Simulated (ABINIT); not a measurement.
Here is an ABINIT 10.8.3 (patched build) calculation.

The input run.abi:

```
# Datasets: ground state, then fixed potential
ndtset 2

# Pseudopotentials
pp_dirpath "./"
pseudos "Se.GGA_PBE-JTH.xml, Mg.GGA_PBE-JTH.xml"

# Structure
acell 3*1.0 Angstrom
rprim
     0.0000000000     2.7255000000     2.7255000000
     2.7255000000     0.0000000000     2.7255000000
     2.7255000000     2.7255000000     0.0000000000
ntypat 2
znucl 34 12
natom 2
typat 1 2
xred
     0.5000000000     0.5000000000     0.5000000000
     0.0000000000     0.0000000000     0.0000000000

# Plane-wave basis
ecut 23.0
pawecutdg 45.0

# Exchange and correlation
ixc -497498
usekden 1
pawxcdev 0

# Bands and occupations
occopt 3
tsmear 0.05 eV

# SCF cycle
nstep 100

# Output
iomode 3
prtwf 0
prteig 0
prtebands 0
enunit 1
prtden1 1
prtkden1 1

# Dataset 1
kptopt1 1
ngkpt1 8 8 8
nshiftk1 1
shiftk1 0.0 0.0 0.0
nband1 12
tolvrs1 1.0e-7

# Dataset 2: bands along G-X-W-K-G-L-U-W-L-K
iscf2 -2
getden2 1
getkden2 1
nband2 18
nbdbuf2 4
tolwfr2 1.0e-11
kptopt2 -9
ndivsm2 8
prteig2 1
kptbounds2
     0.0000000000     0.0000000000     0.0000000000
     0.5000000000     0.0000000000     0.5000000000
     0.5000000000     0.2500000000     0.7500000000
     0.3750000000     0.3750000000     0.7500000000
     0.0000000000     0.0000000000     0.0000000000
     0.5000000000     0.5000000000     0.5000000000
     0.6250000000     0.2500000000     0.6250000000
     0.5000000000     0.2500000000     0.7500000000
     0.5000000000     0.5000000000     0.5000000000
     0.3750000000     0.3750000000     0.7500000000
```

Potentials or basis: JTH PAW PBE v2.0.

The run is started by

```console
$ abinit run.abi > log 2>&1
```

**Question.** Predict the pressure.

**Answer.** 0.8 GPa.

**Question.** Estimate the band gap on the k mesh.

**Answer.** 2.49 eV, indirect (least direct gap 3.53 eV).

**Question.** What does it give for the band gap along the path?

**Answer.** 2.49 eV, indirect (least direct gap 3.53 eV).

Levels at the corners of the path, in eV from the valence-band top:
```
point  band 5  band 6  band 7  band 8  band 9  band 10  band 11  band 12
    Γ  -13.39    0.00    0.00    0.00    3.53     8.02     8.02     8.02
    X  -11.89   -4.32   -1.82   -1.82    2.49     4.50    12.89    13.38
    W  -11.85   -3.35   -3.35   -2.51    5.20     7.78     8.26     8.26
    K  -11.89   -3.82   -3.33   -1.47    3.70     6.92     9.73    10.73
    Γ  -13.39    0.00    0.00    0.00    3.53     8.02     8.02     8.02
    L  -12.22   -4.97   -0.61   -0.61    4.52     6.73     6.73     9.80
    U  -11.89   -3.82   -3.33   -1.47    3.70     6.92     9.73    10.73
    W  -11.85   -3.35   -3.35   -2.51    5.20     7.78     8.26     8.26
    L  -12.22   -4.97   -0.61   -0.61    4.52     6.73     6.73     9.80
    K  -11.89   -3.82   -3.33   -1.47    3.70     6.92     9.73    10.73
```

Caveat: the PAW data sets were made with another functional, which shifts forces and pressure a little. r2SCAN opens gaps a little over a GGA but as a rule still falls short of measured ones.

Timing: the r2SCAN band structure behind this (2 atoms in its input) took 4.9 min of wall time on one thread of Intel Xeon Platinum 8259CL (Skylake/Cascade Lake). The host was shared with other jobs.
